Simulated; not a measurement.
EuSi2:

```
CELL_PARAMETERS angstrom
-2.13935 2.13935 6.84257
2.13935 -2.13935 6.84257
2.13935 2.13935 -6.84257
ATOMIC_POSITIONS crystal
Eu 0.00000 0.00000 0.00000
Eu 0.75000 0.25000 0.50000
Si 0.41586 0.41586 0.00000
Si 0.33414 0.83414 0.50000
Si 0.58414 0.58414 0.00000
Si 0.16586 0.66586 0.50000
```

The cell is a database's computed one.

| Quantity | Value |
| --- | --- |
| Program | unnamed code |
| Task | single point |
| Functional | PBE |
| Potentials or basis | built-in PAW |
| Cutoff | 420 eV (not typed: the program's choice for these potentials) |
| k mesh | 9 × 9 × 9 |
| Occupations | fermi-dirac, width 0.05 eV |
| Spin | collinear spin, ferromagnetic start |
| Starting moments | [7.0, 7.0, 0.0, 0.0, 0.0, 0.0] μB |

On this cell: pressure -0.6 GPa; largest force 0.157 eV/Å; net moment 13.68 μB per cell; site moments Eu +6.65; Si -0.02 μB; band gap on the k mesh none (metal or under the smearing width).

The same run follows on a disturbed copy (atoms moved at random, drawn with an rms of 0.05 Å):

```xyz
6
Lattice="-2.1394 2.1394 6.8426 2.1394 -2.1394 6.8426 2.1394 2.1394 -6.8426" Properties=species:S:1:pos:R:3 pbc="T T T"
Eu    0.0042    0.0184    0.0435
Eu    0.0244    2.1495    3.4085
Si   -0.0220    0.0182    5.6890
Si    2.1271   -0.0155    4.5353
Si   -0.0130   -0.0541    7.9789
Si    2.1139   -0.0118    2.3384
```

What changes?

The energy (extrapolated to zero smearing) moves by +16.6 meV/atom; pressure 0.0 GPa; largest force 1.534 eV/Å; net moment 0.02 μB per cell; site moments Eu +6.66, -6.65; Si -0.01, +0.01 μB; band gap on the k mesh none (metal or under the smearing width).

Forces on the atoms (eV/Å):
```
Eu  -0.104 -0.171 -0.195
Eu  -0.223 -0.069  0.100
Si   0.095  0.027 -0.322
Si   0.011  0.056  1.446
Si   0.097  0.340  0.490
Si   0.124 -0.182 -1.518
```

Stress tensor (GPa, compression positive):
```
-1.07  0.03  0.01
 0.03 -1.53 -0.10
 0.01 -0.10  2.48
```

Caveats: spin-orbit coupling is left out, which moves the levels of the heavy elements; without U or exact exchange the f levels are misplaced, which can close gaps and shift moments and volumes; the starting moments weren't kept (some runs).

Time and hardware: of two timed runs behind this (PBE single point; inputs of 6 atoms), the shorter took 19 s of wall time and the longer 6 min, on 2 threads of Intel Xeon Platinum 8581C (Emerald Rapids). Launch command: `dft run input.yaml --threads 2 --pin off --max-ram 5120MiB --backend cpu --events-out ev --progress --plain --runs-dir out`. The hosts were shared, and the program was a development build.
